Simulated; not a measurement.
## Tl: relaxation of cell and atoms with r2SCAN

Tl:

```
CELL_PARAMETERS angstrom
-1.95600 1.95600 1.95600
1.95600 -1.95600 1.95600
1.95600 1.95600 -1.95600
ATOMIC_POSITIONS crystal
Tl 0.00000 0.00000 0.00000
```

This isn't the form of Tl at room conditions, which is hcp.

| Quantity | Value |
| --- | --- |
| Program | unnamed code |
| Task | relaxation of cell and atoms |
| Functional | r2SCAN |
| Potentials or basis | built-in PAW |
| Cutoff | 500 eV (not typed: the program's choice for these potentials) |
| k mesh | 10 × 10 × 10 |
| Occupations | fermi-dirac, width 0.05 eV |
| Spin | no spin polarisation |
| Target pressure | 30 GPa |
| Target pressure (GPa) | 30 |

- Relaxed volume: 21.01 Å³/atom
- Relaxed cell: a = 3.011 Å, b = 3.011 Å, c = 3.011 Å, α = 109.47°, β = 109.47°, γ = 109.47°
- Space group after relaxing (to 0.05 Å): Im-3m (No. 229)
- Energy change on relaxing (the enthalpy is what falls): +579.3 meV/atom
- Ionic steps: 6
- Pressure after relaxing: 30.0 GPa
- Band gap on the k mesh: none (metal or under the smearing width)

Step by step:
| step | energy change (eV) | largest force (eV/Å) | volume (Å³) |
| --- | --- | --- | --- |
| 1 | 0.0000 | 0.0000 | 29.93 |
| 2 | 0.0836 | 0.0000 | 25.77 |
| 3 | 0.4154 | 0.0000 | 22.00 |
| 4 | 0.6499 | 0.0000 | 20.65 |
| 5 | 0.5791 | 0.0000 | 21.01 |
| 6 | 0.5793 | 0.0000 | 21.01 |

Final structure:
```
CELL_PARAMETERS angstrom
-1.73828 1.73828 1.73828
1.73828 -1.73828 1.73828
1.73828 1.73828 -1.73828
ATOMIC_POSITIONS crystal
Tl 0.00000 0.00000 0.00000
```

Levels at points of the mesh, in eV from the Fermi level:
| k point | band 2 | band 3 | band 4 | band 5 | band 6 | band 7 | band 8 | band 9 | band 10 | band 11 |
| --- | --- | --- | --- | --- | --- | --- | --- | --- | --- | --- |
| (0.00, 0.00, 0.00) | -13.04 | -13.04 | -13.04 | -12.14 | -12.14 | 13.47 | 13.47 | 13.47 | 15.18 | 15.18 |
| (0.00, 0.00, -0.50) | -13.46 | -12.21 | -12.12 | -11.52 | -4.87 | -4.29 | 7.52 | 8.39 | 13.66 | 14.33 |
| (-0.50, -0.50, -0.50) | -13.61 | -11.67 | -11.67 | -11.67 | 0.61 | 1.37 | 1.37 | 1.37 | 8.32 | 8.32 |

Run time: 7.6 s on 2 threads of Intel(R) Xeon(R) Platinum 8488C (Sapphire Rapids) (shared host), peak memory 0.4 GiB.

Caveat: the volume moved by over 15 %; the plane-wave basis is chosen anew once the cell has moved, so the energies of steps on either side of that aren't comparable; the PAW data sets come from PBE, with cores solved anew for the run's functional, which leaves a small shift of forces and pressure. Spin-orbit coupling is left out, which matters for the levels of Tl.
